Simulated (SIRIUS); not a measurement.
**Na2Te under changes of volume**

One of the cells (32.605 Å³/atom); the others are scaled copies at fixed shape and fractional positions:

```xyz
3
Lattice="0.0000 3.6570 3.6570 3.6570 0.0000 3.6570 3.6570 3.6570 0.0000" Properties=species:S:1:pos:R:3 pbc="T T T"
Te    0.0000    0.0000    0.0000
Na    5.4855    5.4855    5.4855
Na    1.8285    1.8285    1.8285
```

```yaml
Program: SIRIUS 7.12.0
Functional: PBEsol
Potentials_or_basis: all-electron FP-LAPW
Cutoff: 158 eV
Basis: apw+lo standard
k_mesh: 6 × 6 × 6
Occupations: fermi-dirac, width 0.05 eV
Spin: no spin polarisation
```

| volume (Å³/atom) | energy over the lowest point (meV/atom) | gap on the mesh (eV) |
| --- | --- | --- |
| 30.649 | 2.34 | 2.10 |
| 31.301 | ? | ? |
| 31.953 | 0.00 | 2.00 |
| 32.605 | 1.44 | 1.94 |
| 33.257 | 4.19 | 1.90 |
| 33.909 | 8.53 | 1.85 |
| 34.561 | 13.77 | 1.81 |

**Question.** What does the run at 31.301 Å³/atom give?

**Answer.** Energy over the lowest point 0.14 meV/atom; gap on the mesh 2.05 eV.

Worked out: A Birch-Murnaghan fit of order 3 (a polynomial in V^(-2/3)) to the other rows has its minimum at 31.72 Å³/atom with B0 = V·E''(V) = 21 GPa and B' = 4.7. It gives 0.24 meV/atom at 31.301 Å³/atom, against the run's 0.14. A straight line through the other rows of the gap, of slope -2.43 eV per unit of ln V (its deformation potential), gives 2.05 eV, against the run's 2.05.

Energies are extrapolated to zero smearing.

Caveats: spin-orbit coupling is left out, which moves the levels of the heavy elements.

Time and hardware: 7 timed runs behind this (PBEsol equation of state; inputs of 3 atoms) needed 84 s to 1.7 min of wall time each (median 91 s), on one thread of Arm Neoverse V1. The hosts were shared with other jobs, which can slow a run.
